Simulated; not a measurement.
NiS (Millerite):

```
Ni S
1.0
     4.80950    2.77677    1.04997
    -4.80950    2.77677    1.04997
     0.00000   -5.55353    1.04997
Ni S
3 3
Direct
  0.26362 0.00019 0.00019
  0.00019 0.00019 0.26362
  0.00019 0.26362 0.00019
  0.39160 0.72880 0.72880
  0.72880 0.72880 0.39160
  0.72880 0.39160 0.72880
```

| Quantity | Value |
| --- | --- |
| Program | unnamed code |
| Task | single point |
| Functional | PBEsol |
| Potentials or basis | built-in PAW |
| Cutoff | 420 eV (not typed: the program's choice for these potentials) |
| k mesh | 9 × 9 × 9 |
| Occupations | fermi-dirac, width 0.05 eV |
| Spin | collinear spin, ferromagnetic start |
| Starting moments | [1.0, 1.0, 1.0, 0.0, 0.0, 0.0] μB |

On this cell: pressure -7.9 GPa; largest force 0.176 eV/Å; net moment 0.00 μB per cell; band gap on the k mesh none (metal or under the smearing width).

The same run follows on a disturbed copy (atoms moved at random, drawn with an rms of 0.05 Å):

```
Ni S
1.0
     4.80950    2.77677    1.04997
    -4.80950    2.77677    1.04997
     0.00000   -5.55353    1.04997
Ni S
3 3
Direct
  0.26579 0.00398 0.99232
  0.00431 0.01091 0.26784
  0.99058 0.25885 0.99032
  0.38968 0.72701 0.73862
  0.73135 0.73054 0.39687
  0.71618 0.37817 0.71328
```

Problem. What changes?

Solution. The energy (extrapolated to zero smearing) moves by +9.4 meV/atom; pressure -7.9 GPa; largest force 0.639 eV/Å; net moment 0.00 μB per cell; band gap on the k mesh none (metal or under the smearing width).

Forces in eV/Å, atoms in the order of the input:
```
Ni  -0.173 -0.613  0.016
Ni   0.234 -0.058 -0.165
Ni   0.152 -0.234 -0.003
S    0.308  0.559  0.036
S   -0.062  0.242 -0.140
S   -0.458  0.103  0.256
```

Stress tensor (GPa, compression positive):
```
-7.74 -0.20  0.43
-0.20 -8.12 -0.51
 0.43 -0.51 -7.76
```

Caveats: the PAW data sets come from PBE, with cores solved anew for the run's functional, which leaves a small shift of forces and pressure; the starting moments weren't kept.

Time and hardware: of two timed runs behind this (PBEsol single point; inputs of 6 atoms), the shorter needed 22 s of wall time and the longer 2.3 min, on 2 threads of Intel Xeon 6975P-C (Granite Rapids). Launch command: `dft run input.yaml --threads 2 --pin off --max-ram 5632MiB --backend cpu --events-out ev --progress --plain --runs-dir out`. The hosts were shared, so the times are rough. The program was a development build.
